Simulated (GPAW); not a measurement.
## InTe in GPAW: convergence with k mesh

Input of the first run (k mesh 2 × 2 × 2); the others differ in this setting and in those tied to it:

File run.py:

```python
from ase.dft.bandgap import bandgap
from ase.io import read, write
from ase.units import GPa
from gpaw import GPAW, PW, setup_paths

setup_paths.insert(0, '.')

atoms = read('InTe.xyz')

calc = GPAW(mode=PW(600),
            xc='PBEsol',
            kpts={'size': (2, 2, 2), 'gamma': True},
            occupations={'name': 'fermi-dirac', 'width': 0.05},
            nbands=18,
            convergence={'density': 1e-05, 'energy': 1e-05},
            maxiter=100,
            txt='gpaw.txt')
atoms.calc = calc
energy = atoms.get_potential_energy()
forces = atoms.get_forces()
stress = atoms.get_stress()
calc.write('gs.gpw')
write('result.traj', atoms)
print(f'Energy: {energy:.6f} eV')
print('Forces (eV/A):')
print(forces.round(4))
print('Stress (GPa):', (stress / GPa).round(3))
print('Fermi level:', round(calc.get_fermi_level(), 4), 'eV')
print(f'Gap: {bandgap(calc)[0]:.4f} eV, direct: {bandgap(calc, direct=True)[0]:.4f} eV')
```

The input InTe.xyz:

```xyz
2
Lattice="3.8823560000 0.0000000000 0.0000000000 0.0000000000 3.8823560000 0.0000000000 0.0000000000 0.0000000000 3.8823560000" Properties=species:S:1:pos:R:3 pbc="T T T"
Te     1.9411780000      1.9411780000      1.9411780000
In     0.0000000000      0.0000000000      0.0000000000
```

Potentials or basis: PAW data sets generated in the run's folder for this functional, pw.

Run with:

```console
$ gpaw-setup -f PBEsol In Te
$ OMP_NUM_THREADS=1 python run.py
```

The cell comes from a database or a generator and needn't be the stable form of this composition.

Hardware: 1 thread of Arm Neoverse V1, on a shared host.

Problem. The values tried are 2 × 2 × 2, 3 × 3 × 3, 4 × 4 × 4, 5 × 5 × 5, 6 × 6 × 6, 8 × 8 × 8, 9 × 9 × 9, loosest first. From which on does the pressure stay within 0.1 GPa of the tightest run that finished?

Solution. From 6 × 6 × 6 on.

```
   k mesh  energy less the tightest run, at zero smearing (meV/atom)  pressure (GPa)  SCF cycles  CPU time (s)  peak memory (GiB)
2 × 2 × 2                                                     487.47           -3.21          10           8.1               0.16
3 × 3 × 3                                                     216.53           -0.76           9           7.9               0.16
4 × 4 × 4                                                      47.28           -3.05           9            11               0.17
5 × 5 × 5                                                      59.60           -2.11           9            11               0.17
6 × 6 × 6                                                       2.15           -3.17           9            15               0.18
8 × 8 × 8                                                      -3.67           -3.08           9            23                0.2
9 × 9 × 9                                                       0.00           -3.10           9            23                0.2
```

Not settled before the last step: the energy (to 1 meV/atom). Meshes of other sizes hit other points, so gaps and Fermi surfaces needn't settle smoothly. The tightest run that finished is the yardstick and may itself not be fully converged.

Spin-orbit coupling is left out, which matters for the levels of Te.
